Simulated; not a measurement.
BaF2:

```
Ba F
1.0
     4.45539    0.00000    0.00000
    -2.22770    3.85848    0.00000
     0.00000    0.00000    6.21667
Ba F
2 4
Direct
  0.66667 0.33333 0.75000
  0.33333 0.66667 0.25000
  0.33333 0.66667 0.75000
  0.66667 0.33333 0.25000
  0.00000 0.00000 0.00000
  0.00000 0.00000 0.50000
```

The cell comes from a database or a generator and needn't be the stable form of this composition.

Base run:

- Program: an electronic-structure code
- Functional: PBEsol
- Potentials or basis: all-electron LAPW, scalar-relativistic
- Cutoff: 217 eV (chosen from the basis error)
- Basis error allowed: 0.002 eV/atom
- k mesh: 7 × 7 × 5
- Occupations: fermi-dirac, width 0.05 eV
- Spin: no spin polarisation

Its results: band gap on the k mesh 5.80 eV, direct; pressure -4.5 GPa.

Task: After a change of settings the same cell gave: band gap on the k mesh 6.77 eV, indirect (least direct gap 6.79 eV); pressure -3.2 GPa. Which change was it?
A. functional from PBEsol to LDA
B. basis error allowed from 0.002 eV/atom to 0.001 eV/atom
C. functional from PBEsol to r2SCAN

Result: C.

r2SCAN gives the wider gap, since meta-GGAs in the generalised Kohn-Sham scheme recover part of the derivative discontinuity.

Caveats: spin-orbit coupling is left out, which moves the levels of the heavy elements; the mesh misses the band edges, which the band path finds closer together (some runs).

Wall times with 6 atoms in the input: PBEsol single point, 16 s; LDA band structure, 17 s; PBEsol band structure, 17 s; r2SCAN band structure, 17 s. They ran on 4 threads of Arm Neoverse V2 or Intel Xeon at 2.5 GHz (Skylake/Cascade Lake). This isn't a like-for-like benchmark. The hosts were shared with other jobs. The program was a development build.
